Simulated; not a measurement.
A family in space group P-3m1

These are results of an electronic-structure code, DFT, r2SCAN, all-electron LAPW, scalar-relativistic, not measurements.

All cells have space group P-3m1 and are held fixed (conventional cell and sites). Prototypes and MP cells are computed structures that needn't be known or stable phases of these compounds. Gaps are the smallest over the k mesh and a high-symmetry path; Bader charges come from PAW runs of the same cells. Open d or f shells run without spin or U come out metallic where the real compound may not be. Semilocal functionals give too small gaps and can close them; gaps under 0.4 eV may also close off the mesh.

Spin–orbit coupling is left out, though it moves levels of the heavy atoms by tenths of an eV or more.

NiTe2: a = 3.87 Å, b = 3.87 Å, c = 5.36 Å, α = 90.00°, β = 90.00°, γ = 120.00°; Ni 1a (0.000 0.000 0.000), Te 2d (0.333 0.667 0.242); 12×12×8 mesh, smearing 0.03 eV, MP-relaxed cell mp-2578
SiTe2: a = 3.80 Å, b = 3.80 Å, c = 7.08 Å, α = 90.00°, β = 90.00°, γ = 120.00°; Si 1a (0.000 0.000 0.000), Te 2d (0.333 0.667 0.773); 11×11×5 mesh, smearing 0.03 eV, MP-relaxed cell mp-2755
NbTe2: a = 3.72 Å, b = 3.72 Å, c = 7.15 Å, α = 90.00°, β = 90.00°, γ = 120.00°; Nb 1a (0.000 0.000 0.000), Te 2d (0.667 0.333 0.746); 10×10×5 mesh, smearing 0.03 eV, MP-relaxed cell mp-1018150

| compound | P (GPa) | gap (eV) | Bader charges (e) |
| --- | --- | --- | --- |
| NiTe2 | 0.1 | none | Ni +0.08, Te -0.04 |
| SiTe2 | 0.0 | none | Si +0.74, Te -0.37 |

(1) Predict the row of NbTe2 (its pressure aside) (no spin polarisation).

Answers

(1) Gap (eV): none, Bader charges (e): Nb +1.24, Te -0.62.

Timing: 6 timed runs behind this (inputs of 3 atoms) took 45 s to 2.7 min of wall time each (median 64 s), on one thread of Arm Neoverse V1 (where recorded). Launch command of the longest: `dft run input.yaml --threads 1 --pin off --max-ram 4096MiB --backend cpu --events-out ev --progress --plain --runs-dir out`. Some hosts were shared, and the program was a development build.
